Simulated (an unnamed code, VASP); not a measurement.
**CsH in VASP and in the unnamed code**

```xyz
2
Lattice="3.6327 0.0000 0.0000 0.0000 3.6327 0.0000 0.0000 0.0000 3.6327" Properties=species:S:1:pos:R:3 pbc="T T T"
Cs    0.0000    0.0000    0.0000
H     1.8163    1.8163    1.8163
```

Alike in both runs: task single point; functional PBE; k mesh 6 × 6 × 6; occupations gaussian, width 0.02 eV; no spin polarisation.

|  | VASP | unnamed code |
| --- | --- | --- |
| version | VASP 6.6.1 | unnamed code |
| potentials or method | VASP PAW PBE potentials, release 64 (Cs_sv, H) | scalar-relativistic, plane waves, PAW |
| plane-wave cutoff (eV) | 520 | 420 |
| valence electrons in the cell | 10 | 10 |

The unnamed code gave:

- gap on the k mesh at the Fermi level (eV): 2.69
- least direct gap on the mesh (eV): 2.69
- pressure (GPa): 3.1

Question: Estimate VASP's values.

Answer: gap on the k mesh at the Fermi level (eV): 2.64; least direct gap on the mesh (eV): 2.64; pressure (GPa): 3.2.

Caveats: spin-orbit coupling is left out, which moves the levels of the heavy elements. A k mesh can miss the band edges.

How long it took:

- unnamed code: 2 s of wall time on 1 thread (processor not recorded), started by `dft run input.yaml --threads 1 --pin off --max-ram 1331MiB --backend cpu --events-out ev --progress --plain --runs-dir out`.

Each run was timed once on a shared host, so it is rough. A run may also have computed things that aren't shown. The unnamed code was a development build.
